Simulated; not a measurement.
Runs of the program on KCl (Sylvite). The structure is cubic, space group Fm-3m (No. 225). Conventional cell: a = 6.293 Å, b = 6.293 Å, c = 6.293 Å, α = 90.00°, β = 90.00°, γ = 90.00°. K (site symmetry m-3m) has 6 Cl at 3.15 Å as nearest neighbours. Around Cl (site symmetry m-3m) lie 6 K at 3.15 Å.

| task | level | potentials or basis | k mesh | cutoff (eV) | basis error allowed | gap on the mesh (eV) | pressure (GPa) |
| --- | --- | --- | --- | --- | --- | --- | --- |
| single point | PBE | all-electron PAW datasets made for the crystal | 6 × 6 × 6 | 220 | - | 5.19 | 0.8 |
| band structure | r2SCAN | all-electron LAPW, scalar-relativistic | 7 × 7 × 7 | 139 | 0.001 eV/atom | 5.83 | 0.0 |
| single point | PBE0 | all-electron PAW datasets made for the crystal | 6 × 6 × 6 | 250 | - | (b) | 0.4 |
| single point | HSE06 | all-electron PAW datasets made for the crystal | 6 × 6 × 6 | 250 | - | (a) | 0.4 |
| band structure | LDA | all-electron LAPW, scalar-relativistic | 7 × 7 × 7 | 139 | 0.001 eV/atom | 4.74 | -2.0 |
| band structure | PBEsol | all-electron LAPW, scalar-relativistic | 7 × 7 × 7 | 140 | 0.001 eV/atom | 5.03 | -0.4 |
| band structure | PBE | all-electron LAPW, scalar-relativistic | 7 × 7 × 7 | 139 | 0.001 eV/atom | 5.19 | 0.8 |

Alike in all rows: no spin polarisation; cell as given; smearing fermi-dirac 0.05 eV.

Estimate the missing entries.

(a) 6.50; (b) 7.24.

The runs don't all hold the same shells in valence.

Wall times with 2 atoms in the input: PBE single point, 4.1 s; LDA band structure, 8.6 s; PBE band structure, 11 s; PBEsol band structure, 12 s; r2SCAN band structure, 13 s; PBE0 single point, 63 s; HSE06 single point, 99 s. They ran on one thread of AMD EPYC 7R43 (Zen 3) or Intel Xeon Platinum 8375C (Ice Lake). This isn't a like-for-like benchmark. The hosts were shared, and the program was a development build.
